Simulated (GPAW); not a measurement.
Mo2SeS3: changing the functional

```
CELL_PARAMETERS angstrom
3.21728 0.00000 0.00000
-1.60864 2.78625 0.00000
0.00000 0.00000 13.09157
ATOMIC_POSITIONS crystal
Mo 0.00000 0.00000 0.25673
Mo 0.33333 0.66667 0.74772
Se 0.33333 0.66667 0.12667
S 0.33333 0.66667 0.37353
S 0.00000 0.00000 0.62992
S 0.00000 0.00000 0.86545
```

The cell comes from a database or a generator and needn't be the stable form of this composition.

Kept alike: task band structure; k mesh 6 × 6 × 2; occupations fermi-dirac, width 0.05 eV; no spin polarisation. Program: GPAW, potentials by row: the program's PAW data sets (release 1.2.1) made for this functional (LDA); PAW data sets generated for this functional (PBEsol); GPAW PAW data sets (gpaw-data 1.2.1) (r2SCAN on files made for PBE), cutoff 600 eV. The mesh is that of the run's cell of 6 atoms. No spin-orbit coupling.

| functional | band gap (eV) | pressure (GPa) |
| --- | --- | --- |
| LDA | 0.772 | -6.04 |
| PBEsol | 0.782 | -3.24 |
| r2SCAN | 0.854 | 0.06 |

Pressure is positive in compression; the values hold the error of the finite cutoff, so their zero can differ a little from the energy's minimum. Spin-orbit coupling, left out here, moves the band edges of heavy atoms and can close or invert small gaps. Gaps are the smaller of the mesh's and the band path's.

Task: What does the functional change here?

Result: The band gap runs from 0.772 (LDA) to 0.854 eV (r2SCAN). The pressure runs from -6.04 (LDA) to 0.06 GPa (r2SCAN).

The functional matters far more for the preferred volume than for the gap. In this common cell LDA and PBEsol both give tensile stress, strongest in LDA, so both would contract it, in line with LDA's familiar overbinding. r2SCAN is close to zero pressure, but that is an average over directions: in-plane and interlayer stresses may cancel, so it doesn't establish a relaxed layer spacing.

The gap changes little because all three functionals describe the same ligand-field splitting of the Mo 4d shell in trigonal-prismatic coordination, with band edges of Mo d and chalcogen p character. The slight opening in r2SCAN probably reflects its orbital dependence through the kinetic-energy density. All three gaps lie below the measured ones of bulk MoS2 and MoSe2, as expected from semilocal functionals, though the dipole of the mixed S/Se layer may also lower the gap by offsetting the bands of neighbouring layers. Relaxing each functional's cell could widen the spread in gaps, since the chalcogen p states near the band edges respond to interlayer distance.

Wall-clock times with 6 atoms in the input: PBEsol band structure, 4.7 min; LDA band structure, 4.9 min; r2SCAN band structure, 13 min. They ran on one thread of Arm Neoverse V1. The times give a sense of scale, and aren't a controlled comparison. The hosts were shared with other jobs, which can slow a run.
